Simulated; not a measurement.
Relativity along a family in space group Fm-3m

All-electron LAPW with r²SCAN. Each compound is solved scalar-relativistically and non-relativistic at one fixed cell (conventional cell and sites; prototypes and MP cells are computed structures that needn't be known phases). Gaps are the smallest over the k mesh and a high-symmetry path, and those under 0.4 eV may close elsewhere:

K: a = 6.78 Å, b = 6.78 Å, c = 6.78 Å; K 4a (0.000 0.000 0.000); 11×11×11 mesh, smearing 0.05 eV, MP-relaxed cell mp-10157
Cu: a = 3.58 Å, b = 3.58 Å, c = 3.58 Å; Cu 4a (0.000 0.000 0.000); 17×17×17 mesh, smearing 0.05 eV, MP-relaxed cell mp-30
Sr: a = 6.07 Å, b = 6.07 Å, c = 6.07 Å; Sr 4a (0.000 0.000 0.000); 9×9×9 mesh, smearing 0.03 eV, MP-relaxed cell mp-76
Y: a = 5.10 Å, b = 5.10 Å, c = 5.10 Å; Y 4a (0.000 0.000 0.000); 12×12×12 mesh, smearing 0.03 eV, MP-relaxed cell mp-9
Ba: a = 6.47 Å, b = 6.47 Å, c = 6.47 Å; Ba 4a (0.000 0.000 0.000); 9×9×9 mesh, smearing 0.05 eV, MP-relaxed cell mp-10679

| compound | largest Z | P scalar (GPa) | P non-relativistic less P scalar (GPa) | gap scalar (eV) | gap non-relativistic (eV) |
| --- | --- | --- | --- | --- | --- |
| K | 19 | -0.1 | +0.02 | none | none |
| Cu | 29 | -0.4 | ? | none | none |
| Sr | 38 | 0.2 | +0.04 | none | none |
| Y | 39 | 0.0 | ? | none | none |
| Ba | 56 | -0.1 | ? | none | none |

Give the missing entry: row "Y", column "P non-relativistic less P scalar (GPa)".

-0.30.

What belongs in the row "Cu", column "P non-relativistic less P scalar (GPa)"?

+4.67.

Fill in "P non-relativistic less P scalar (GPa)" for the row "Ba".

-0.16.

Run times: 10 timed runs behind this took 2.8 to 18 s of wall time each (median 6.1 s), on one thread of Intel Xeon Platinum 8488C (Sapphire Rapids), where recorded. Some hosts were shared, and the program was a development build.
